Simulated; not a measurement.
The system is GdNi.

```
CELL_PARAMETERS angstrom
1.88900 -5.18250 0.00000
1.88900 5.18250 0.00000
0.00000 0.00000 4.22100
ATOMIC_POSITIONS crystal
Gd 0.14000 0.86000 0.75000
Gd 0.86000 0.14000 0.25000
Ni 0.42800 0.57200 0.75000
Ni 0.57200 0.42800 0.25000
```

* Program: an electronic-structure code
* Task: relaxation of cell and atoms
* Functional: PBEsol
* Dispersion: D4
* Potentials or basis: built-in PAW
* Cutoff: 420 eV (not typed: the program's choice for these potentials)
* k mesh: 8 × 8 × 6
* Occupations: fermi-dirac, width 0.05 eV
* Spin: collinear spin, ferromagnetic start
* Starting moments: [7.0, 7.0, 1.0, 1.0] μB

At the start: volume 20.66 Å³/atom.

**Question.** Where does the relaxation end?

**Answer.** It ends after 7 steps and the volume is 19.08 Å³/atom (-7.7 %); space group Cmcm (No. 63, to 0.05 Å); moment 14.39 μB per cell.

Step by step:
| step | energy change (eV) | largest force (eV/Å) | volume (Å³) |
| --- | --- | --- | --- |
| 1 | 0.0000 | 0.2314 | 82.65 |
| 2 | -0.0640 | 0.2195 | 72.42 |
| 3 | -0.1240 | 0.0804 | 76.74 |
| 4 | -0.1254 | 0.0249 | 76.36 |
| 5 | -0.1257 | 0.0188 | 76.33 |
| 6 | -0.1259 | 0.0027 | 76.32 |
| 7 | -0.1244 | 0.0025 | 76.32 |

Final structure:
```xyz
4
Lattice="1.8313 -5.0159 0.0000 1.8313 5.0159 0.0000 0.0000 0.0000 4.1540" Properties=species:S:1:pos:R:3 pbc="T T T"
Gd    1.8313    3.6172    3.1155
Gd    1.8313   -3.6172    1.0385
Ni    1.8313    0.7347    3.1155
Ni    1.8313   -0.7347    1.0385
```

Caveat: the plane-wave basis is chosen anew once the cell has moved, so the energies of steps on either side of that aren't comparable; without U or exact exchange the f levels are misplaced, which can shift volumes; pairwise dispersion overbinds metals, which lowers pressure and volume; the PAW data sets come from PBE, with cores solved anew for the run's functional, which leaves a small shift of forces and pressure.

Cost: the PBEsol+D4 cell relaxation behind this (4 atoms in its input) needed 7 min of wall time on 2 threads of Arm Neoverse N1, with a peak memory of 0.79 GiB. The command was `dft run input.yaml --threads 2 --pin off --max-ram 5632MiB --backend cpu --events-out ev --progress --plain --runs-dir out`. The host was shared, so the time is rough. The program was a development build.
